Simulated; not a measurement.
Debugging a calculation of Hf3N2

Someone meant to compute Hf3N2 with PBEsol, plane waves and PAW and wrote this input.

```yaml
crystal:
  lattice:
    - [1.594030058, 0.9203136831, 7.9652816906]
    - [-1.594030058, 0.9203136831, 7.9652816906]
    - [0.0, -1.8406273662, 7.9652816906]
  atoms:
    - { symbol: Hf, position: [0.999074, 0.999074, 0.999074] }
    - { symbol: Hf, position: [0.776915, 0.776915, 0.776915] }
    - { symbol: Hf, position: [0.222894, 0.222894, 0.222894] }
    - { symbol: "N", position: [0.387516, 0.387516, 0.387516] }
    - { symbol: "N", position: [0.502501, 0.502501, 0.502501] }
basis:
  ecutwfc: 420
kpoints:
  mp_grid: { grid: [12, 12, 12] }
hamiltonian:
  xc: pbesol
scf:
  occupations: { method: gaussian, width: 0.1 }
  n_extra_bands: 0
output:
  forces: true
  stress: true
  eigenvalues: true
```

Command:

```bash
dft run input.yaml --threads 1 --pin off --max-ram 2560MiB --backend cpu --events-out ev --progress --plain --runs-dir out
```

Output, shortened:

```text
Error: inconsistent input (scf.n_extra_bands, scf.occupations.method): n_bands = 44 leaves no empty band above the 44 bands per channel that the deck's 88 electrons occupy, and the occupations search for the Fermi level (a smearing at a finite width, or tetrahedra): a level found among occupied bands alone can fill a metal as an insulator …
```

Question: What is the cause?
A. Too few SCF iterations allowed
B. No empty bands beside a smearing
C. A total moment locked at a wrong value
D. Plain mixing at a large step in a long cell
E. A cutoff meant in rydberg typed as eV

Answer: B. A smearing spreads electrons over states above the Fermi level, and these must be among the bands solved. The cure is more bands.

Fix:

```diff
 scf:
-  n_extra_bands: 0
```

The mended run converges, with a pressure of -6.14 GPa, a largest force of 0.286 eV/Å.

The mended run took 86 s on 1 thread of Arm Neoverse V2 (shared host), peak memory 0.69 GiB.